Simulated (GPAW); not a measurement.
## Ni3Sb in GPAW: convergence with k mesh

Crystal: Ni3Sb.

```xyz
4
Lattice="0.0000 2.9321 2.9321 2.9321 0.0000 2.9321 2.9321 2.9321 0.0000" Properties=species:S:1:pos:R:3 pbc="T T T"
Sb    0.0000    0.0000    0.0000
Ni    4.3981    4.3981    4.3981
Ni    1.4660    1.4660    1.4660
Ni    2.9321    2.9321    2.9321
```

The cell comes from a database or a generator and needn't be the stable form of this composition.

| Item | Value |
| --- | --- |
| Program | GPAW 26.7.0 |
| Task | convergence study |
| Functional | LDA |
| Potentials or basis | the program's PAW data sets (release 1.2.1) made for this functional |
| Cutoff | 600 eV |
| Basis | pw |
| k mesh | 2 × 2 × 2 |
| Occupations | fermi-dirac, width 0.05 eV |
| Spin | collinear spin, ferromagnetic start |
| Starting moments | [0.0, 1.0, 1.0, 1.0] μB |

These are the settings of the first run; the series varies k mesh, with any setting tied to it.

Hardware: 1 thread of Arm Neoverse V1, with other jobs on the host.

Task: The values tried are 2 × 2 × 2, 3 × 3 × 3, 4 × 4 × 4, 5 × 5 × 5, 6 × 6 × 6, 7 × 7 × 7, 9 × 9 × 9, 11 × 11 × 11, loosest first. From which on does the energy stay within 1 meV/atom of the tightest run that finished?

Result: From 9 × 9 × 9 on.

```csv
k mesh,"energy less the tightest run, at zero smearing (meV/atom)",pressure (GPa),largest site moment (μB),SCF cycles,CPU time (s),peak memory (GiB)
2 × 2 × 2,-105.63,-11.95,0.15,14,22,0.18
3 × 3 × 3,61.43,-5.78,0.00,19,36,0.19
4 × 4 × 4,18.01,-6.30,0.00,16,55,0.2
5 × 5 × 5,-8.65,-7.40,0.00,14,58,0.21
6 × 6 × 6,3.20,-7.05,0.00,14,93,0.22
7 × 7 × 7,6.01,-6.84,0.00,14,110,0.24
9 × 9 × 9,0.22,-7.10,0.00,15,210,0.28
11 × 11 × 11,0.00,-7.02,0.00,15,330,0.35
```

Against the tightest run, the pressure stays within 0.1 GPa from 9 × 9 × 9 on; the largest site moment stays within 0.02 μB from 3 × 3 × 3 on. Meshes of other sizes hit other points, so gaps and Fermi surfaces needn't settle smoothly. The tightest run that finished is the yardstick and may itself not be fully converged.

Caveat, for the tightest run too: the stock nickel data set gives pressures a few GPa off other programs. Spin-orbit coupling is left out, which matters for the levels of Sb.
